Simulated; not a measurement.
Input of a run:

Contents of input.yaml:

```yaml
crystal:
  lattice:
    - [4.3205190237, 0.0, 0.0]
    - [-2.1602595118, 3.741679232, 0.0]
    - [0.0, 0.0, 7.13296547]
  atoms:
    - { symbol: Sb, position: [0.333915, 0.663279, 0.379133] }
    - { symbol: Sb, position: [0.671416, 0.327969, 0.876588] }
    - { symbol: Ga, position: [0.336728, 0.674134, -0.000295] }
    - { symbol: Ga, position: [0.675036, 0.34559, 0.503995] }
hamiltonian:
  xc: pbe
  pseudopotentials: { kind: paw }
kpoints:
  mp_grid: { grid: [7, 7, 4] }
scf:
  occupations: { method: fermi_dirac, width: 0.05 }
output:
  forces: true
  stress: true
  eigenvalues: true
```

Potentials or basis: built-in PAW.

Run with:

```sh
$ dft run input.yaml --threads 2 --pin off --max-ram 5120MiB --backend cpu --events-out ev --progress --plain --runs-dir out
```

(1) Predict the largest force.

(2) Predict the pressure.

(3) What does it give for the band gap on the k mesh?

## Answers

(1) 0.558 eV/Å.

(2) 2.0 GPa.

(3) 0.07 eV, direct.

Caveat: odd divisions of the mesh miss points on the zone boundary, where band edges often lie, so the gap on the mesh can be too wide; spin-orbit coupling is left out, which moves the levels of the heavy elements.

Run time: the PBE single point behind this (4 atoms in its input) took 20 s of wall time on 2 threads of Arm Neoverse V1, with a peak memory of 0.54 GiB. The host was shared with other jobs. The program was a development build.
